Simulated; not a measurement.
# CuNi: how the settings move a single-point run

How sensitive is a single-point run of CuNi to its settings? A reference run comes first, then one run with altered input.

Method: reference: DFT, PBE, PAW with the program's default frozen-core files, scalar-relativistic.

### 1 The starting structure

Symmetry: Cmmm, No. 65, orthorhombic system. Conventional cell: a = 2.657 Å, b = 4.256 Å, c = 4.267 Å, α = 90.00°, β = 90.00°, γ = 90.00°. Around Cu (site symmetry mmm) lie 6 Cu at 2.51 to 2.66 Å and 4 Ni at 2.51 Å. Ni (site symmetry mmm) is surrounded by 6 Ni at 2.51 to 2.66 Å and 4 Cu at 2.51 Å.

Coordinates:

```
CELL_PARAMETERS angstrom
1.32870 -2.12778 0.00000
1.32870 2.12778 0.00000
0.00000 0.00000 4.26657
ATOMIC_POSITIONS crystal
Cu 0.50000 0.50000 0.50000
Ni 0.00000 0.00000 0.00000
```

### 2 The reference run

input.yaml reads:

```yaml
crystal:
  lattice:
    - [1.3287002642, -2.1277829027, 0.0]
    - [1.3287002642, 2.1277829027, 0.0]
    - [0.0, 0.0, 4.2665678572]
  atoms:
    - { symbol: Cu, position: [0.5, 0.5, 0.5] }
    - { symbol: Ni, position: [0.0, 0.0, 0.0], spin: 0.375 }
magnetization:
  spin_polarized: true
kpoints:
  mp_grid: { grid: [13, 13, 7] }
scf:
  occupations: { method: fermi_dirac, width: 0.03 }
  lower_state_search: "off"
hamiltonian:
  xc: pbe
  pseudopotentials: { kind: paw }
output:
  forces: true
  stress: true
  eigenvalues: true
  write_density: true
  write_potential: true
  elf: true
  volumetric_format: npy
```

Command:

```console
> dft run input.yaml --threads 1 --pin off --max-ram 3072MiB --backend cpu --events-out ev --progress --plain --runs-dir out
```

### 3 Changing settings: n_extra_bands 2

input.yaml, as its differences from that of step 2:

```diff
@@ -15,2 +15,3 @@
   lower_state_search: "off"
+  n_extra_bands: 2
 hamiltonian:
@@ -22,5 +23 @@
   eigenvalues: true
-  write_density: true
-  write_potential: true
-  elf: true
-  volumetric_format: npy
```

What does the calculation give? Wanted: for each run, ending; energy change; pressure; abs. moment; force.

**Answer**, as computed:

| run | ending | energy change | pressure (GPa) | abs. moment (μB) | force (eV/Å) | cycles | time |
| --- | --- | --- | --- | --- | --- | --- | --- |
| reference | converged | 0 | -8.0 | 0.34 | 0.00 | 20 | 27 s |
| 1: n_extra_bands 2 | converged | 0.0 meV/atom | -8.0 | 0.34 | 0.00 | 20 | 22 s |

Times don't compare one to one where runs were asked for different outputs or read a saved state (see the inputs); cycles may leave out searches for a lower state.

Residual by cycle in the longest SCF loop of each run; runs are numbered as in the table. The quantity is the density residual dr2, in eV.

| cycle | reference | run 1 |
| --- | --- | --- |
| 1 | 76.2 | 76.2 |
| 3 | 0.826 | 0.826 |
| 4 | 0.149 | 0.151 |
| 6 | 0.102 | 0.101 |
| 8 | 0.00511 | 0.0051 |
| 10 | 0.00343 | 0.00342 |
| 11 | 2.4e-4 | 2.5e-4 |
| 13 | 2.2e-5 | 2.9e-5 |
| 15 | 1.0e-6 | 5.7e-6 |
| 17 | 9.9e-7 | 4.2e-7 |
| 18 | 3.7e-8 | 4.2e-8 |
| 20 | 4.2e-9 | 1.1e-8 |

What this shows: Energy and cycle count are those of the reference, so the change (band count) left the result and the number of cycles as they were.

Of two timed runs behind this (inputs of 2 atoms), the shorter took 22 s of wall time and the longer 27 s, on one thread of Arm Neoverse V1. The hosts were shared, so the times are rough. The program was a development build.
